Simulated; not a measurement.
# Cs₂MgCl₄ — field gradients at the nuclei

The cell is a computed structure from the Materials Project (it need not be an observed phase), taken as it stands.

```cif
data_Cs2MgCl4
_symmetry_space_group_name_H-M 'Pnma'
_symmetry_Int_Tables_number 62
_cell_length_a 9.8340
_cell_length_b 7.4736
_cell_length_c 13.3211
_cell_angle_alpha 90.000
_cell_angle_beta 90.000
_cell_angle_gamma 90.000
loop_
_atom_site_label
_atom_site_type_symbol
_atom_site_symmetry_multiplicity
_atom_site_Wyckoff_symbol
_atom_site_fract_x
_atom_site_fract_y
_atom_site_fract_z
Cs1 Cs 4 c 0.8662 0.7500 0.9142
Cs4 Cs 4 c 0.5188 0.7500 0.1792
Mg Mg 4 c 0.7290 0.2500 0.0771
Cl13 Cl 8 d 0.3224 0.9982 0.3479
Cl14 Cl 4 c 0.9934 0.2500 0.4101
Cl17 Cl 4 c 0.3142 0.2500 0.5865
```

One atom of each set is listed.

The numbers come from a DFT calculation (r2SCAN, plane waves and PAW, scalar-relativistic, 500 eV cutoff, Γ-centred 3×4×2 k-points, Fermi–Dirac smearing 0.02 eV).

C_Q = eQV_zz/h, which is 24.18 MHz for Q = 1 b and V_zz = 10²¹ V/m²; η = (V_xx − V_yy)/V_zz.

Cs-133: I = 7/2, Q = -3.430 mb; ²⁵Mg: I = 5/2, Q = 199.4 mb; ³⁵Cl: I = 3/2, Q = -81.12 mb. Nuclear quadrupole moments: year-2017 set (Pyykkö).

Question: Give the quadrupolar parameters of the distinct sites.

Answer: 

```
site  atoms                                                          first shell  V_zz (10²¹ V/m²)     η  C_Q (MHz)
 Cs1      4  11 Cl at 3.54–4.53 Å; also 4 Mg at 3.98–4.59 Å, 3 Cs at 4.91–5.00 Å              2.47  0.30     -0.205
 Cs4      4                                                  9 Cl at 3.50–3.93 Å             -4.08  0.98      0.339
  Mg      4                                                  4 Cl at 2.32–2.34 Å              0.35  0.96       1.69
Cl13      8                                                       1 Mg at 2.32 Å              4.07  0.15      -7.99
Cl14      4                                                       1 Mg at 2.32 Å              5.00  0.02      -9.81
Cl17      4                                                       1 Mg at 2.34 Å              4.37  0.14      -8.57
```

At Cl13, Cl14 and Cl17 V_zz points along its bond to Mg (within 6°) in each case.

Without spin–orbit coupling (the program notes it for Cs) the gradients can shift by some per cent, and by up to a factor of two, as the program warns. Where η is near 1 the sign of V_zz means little.

The run took 3.1 min of wall time (3.1 min of CPU time) and 2.9 GiB at its peak, on 1 thread of Intel Xeon 6975P-C (Granite Rapids) (x86_64; 44 cores open to the job, memory cap 3.0 GiB, no GPU), a shared host with a load of 0.3 a core.
